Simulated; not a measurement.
# WN2: the effect of functional

WN2:

```
W N
1.0
     1.45457    0.83980    5.50287
    -1.45457    0.83980    5.50287
     0.00000   -1.67959    5.50287
W N
1 2
Direct
  0.00000 0.00000 0.00000
  0.82300 0.82300 0.82300
  0.17700 0.17700 0.17700
```

The cell isn't the ideal one: volume scaled by 1.02.

Alike in all runs:

```yaml
Program: an electronic-structure code
Task: single point
Potentials_or_basis: built-in PAW
Cutoff: "420 eV (not typed: the program's choice for these potentials)"
k_mesh: 11 × 11 × 11
Occupations: fermi-dirac, width 0.05 eV
Spin: no spin polarisation
```

| functional | pressure (GPa) | largest force (eV/Å) |
| --- | --- | --- |
| LDA | -29.9 | 0.08 |
| PBE | ? | ? |
| PBEsol | -26.5 | 0.17 |

What does the run with functional PBE give?

Pressure -21.0 GPa; largest force 0.27 eV/Å.

Caveats: the PAW data sets come from PBE, with cores solved anew for the run's functional, which leaves a small shift of forces and pressure (some runs).

Wall-clock times with 3 atoms in the input: LDA single point, 3.9 s; PBE single point, 5.8 s; PBEsol single point, 6.8 s. They ran on one thread of Intel Xeon at 2.3 GHz. The times give a sense of scale, and aren't a controlled comparison. The hosts were shared with other jobs. The program was a development build.
